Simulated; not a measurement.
Runs of the program on SnP. Symmetry: Fm-3m, No. 225, cubic system. Conventional cell: a = 5.559 Å, b = 5.559 Å, c = 5.559 Å, α = 90.00°, β = 90.00°, γ = 90.00°. Around Sn (site symmetry m-3m) lie 6 P at 2.78 Å. Around P (site symmetry m-3m) lie 6 Sn at 2.78 Å. The cell comes from a database or a generator and needn't be the stable form of this composition.

| level | smearing | gap on the mesh (eV) | pressure (GPa) |
| --- | --- | --- | --- |
| PBE | gaussian 0.02 eV | none | 1.3 |
| PBE | gaussian 0.05 eV | none | 1.3 |
| RPBE | gaussian 0.02 eV | none | (a) |
| RPBE+D4 | gaussian 0.01 eV | none | -3.1 |

Alike in all rows: task single point; potentials or basis all-electron LAPW, scalar-relativistic; no spin polarisation; cell as given; k mesh 8 × 8 × 8; cutoff (eV) 191; basis error allowed 0.001 eV/atom.

Task: Fill in the values left out.

Result: (a) 3.0.

Caveats: pairwise dispersion overbinds metals, which lowers pressure and volume (some runs).

A k mesh can miss the band edges, and the runs leave out spin-orbit coupling on Sn.

A gap of «none» marks a metal or a gap under the smearing width.

Wall-clock times with 2 atoms in the input: PBE single point (2 runs), 4.4 s each; RPBE+D4 single point, 4.7 s; RPBE single point, 5 s. They ran on one thread of Arm Neoverse V2. Each time covers all that its run computed. The hosts were shared with other jobs. The program was a development build.
